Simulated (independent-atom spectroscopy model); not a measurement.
## X-ray fluorescence of Si₃NiP₄

Material: Si₃NiP₄, density 3.217 g/cm³ (from a cell in the Crystallography Open Database). Calculated with the Sherman equation for a thick sample under monochromatic light: primary fluorescence only, ideal detector. Only a fixed set of main lines is modelled (Kα, Kβ; from Sc Lℓ, Lη, Lα, Lβ1-4,6,15, Lγ1-3; from Gd Mα and Mβ, which are rough), and Siegbahn partners within 80 eV are merged at their weighted mean. Lines under 1 keV or 0.3 % are left out.

Conditions: 59.54 keV photons, incidence 60°, take-off 40° from the surface.

```
energy (keV)  assignment  relative intensity  depth (μm)
       7.472    Ni Kα1,2               100.0          24
       8.265    Ni Kβ1,3                18.0          33
```

The depth is the 1/e sampling depth of each line in this geometry.

No peak is listed for Si, P: its lines are not excited, lie outside the range or fall under the cut.
